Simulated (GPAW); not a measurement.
Wanted: an ASE script for a GPAW 26.7.0 run.

```
Task                : single point
Functional          : LDA
Potentials or basis : the program's PAW data sets (release 1.2.1) made for this functional
Cutoff              : 500 eV
Basis               : pw
k mesh              : 7 × 7 × 4
Occupations         : fermi-dirac, width 0.05 eV
Spin                : no spin polarisation
Maxiter             : 120
Convergence         : default
```

The system is GaP.

```
Ga P
1.0
     3.84172    0.00000    0.00000
    -1.92086    3.32703    0.00000
     0.00000    0.00000    6.33293
Ga P
2 2
Direct
  0.33333 0.66667 0.00005
  0.66667 0.33333 0.50005
  0.33333 0.66667 0.37395
  0.66667 0.33333 0.87395
```

Measurements of this composition are mostly on another form, of space group No. 216.

One way to write it, as run:

run.py

```python
from ase import Atoms
from ase.dft.bandgap import bandgap
from ase.io import write
from ase.units import GPa
from gpaw import GPAW, PW

atoms = Atoms(['Ga', 'Ga', 'P', 'P'],
              cell=[[3.8417188846, 0.0, 0.0],
                    [-1.9208594423, 3.3270261483, 0.0],
                    [0.0, 0.0, 6.33293273]],
              scaled_positions=[[0.3333333333, 0.6666666667, 0.00005449],
                                [0.6666666667, 0.3333333333, 0.50005449],
                                [0.3333333333, 0.6666666667, 0.37394551],
                                [0.6666666667, 0.3333333333, 0.87394551]],
              pbc=True)

calc = GPAW(mode=PW(500),
            xc='LDA',
            kpts={'size': (7, 7, 4), 'gamma': True},
            occupations={'name': 'fermi-dirac', 'width': 0.05},
            nbands=18,
            maxiter=120,
            txt='gpaw.txt')
atoms.calc = calc
energy = atoms.get_potential_energy()
forces = atoms.get_forces()
stress = atoms.get_stress()
calc.write('gs.gpw')
write('result.traj', atoms)
print(f'Energy: {energy:.6f} eV')
print('Forces (eV/A):')
print(forces.round(4))
print('Stress (GPa):', (stress / GPa).round(3))
print('Fermi level:', round(calc.get_fermi_level(), 4), 'eV')
print(f'Gap: {bandgap(calc)[0]:.4f} eV, direct: {bandgap(calc, direct=True)[0]:.4f} eV')
```

Potentials or basis: the program's PAW data sets (release 1.2.1) made for this functional, pw.

The run is started by

```console
$ OMP_NUM_THREADS=1 python run.py
```

Results of the run:

The pressure is -0.8 GPa and the band gap on the k mesh is 1.25 eV, direct.

Caveat: the cutoff is short for stress and forces, so pressures can be off by a GPa or more; an odd mesh through Γ misses points on the zone boundary, where band edges often lie.

Run time: 13 s on 1 thread of Arm Neoverse V2, with other jobs on the host, peak memory 0.17 GiB.
